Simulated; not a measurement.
SbAs (Stibarsen):

```
Sb As
1.0
     2.01275    1.16206    3.61233
    -2.01275    1.16206    3.61233
     0.00000   -2.32412    3.61233
Sb As
1 1
Direct
  0.49298 0.47830 0.53675
  0.01046 0.98904 0.00943
```

The cell isn't the ideal one: atoms moved at random, drawn with an rms of 0.1 Å.

Program: an electronic-structure code. Alike in all runs: potentials or basis all-electron LAPW, scalar-relativistic; no spin polarisation; cell atoms moved at random, drawn with an rms of 0.1 Å; k mesh 8 × 8 × 8; cutoff (eV) 220; smearing gaussian 0.1 eV; basis error allowed 0.001 eV/atom.

Problem. Order these runs on this cell by their pressure, lowest first.
A. level PBEsol
B. level PBE
C. level RPBE+D4

Solution. C (-5.6 GPa), A (-3.9 GPa), B (-1.0 GPa).

Caveats: pairwise dispersion overbinds metals, which lowers pressure and volume (some runs).

Cost: 3 timed runs behind this (inputs of 2 atoms) needed 2 to 2.5 min of wall time each, on one thread of Intel Xeon at 2.7 GHz. The hosts were shared, and the program was a development build.
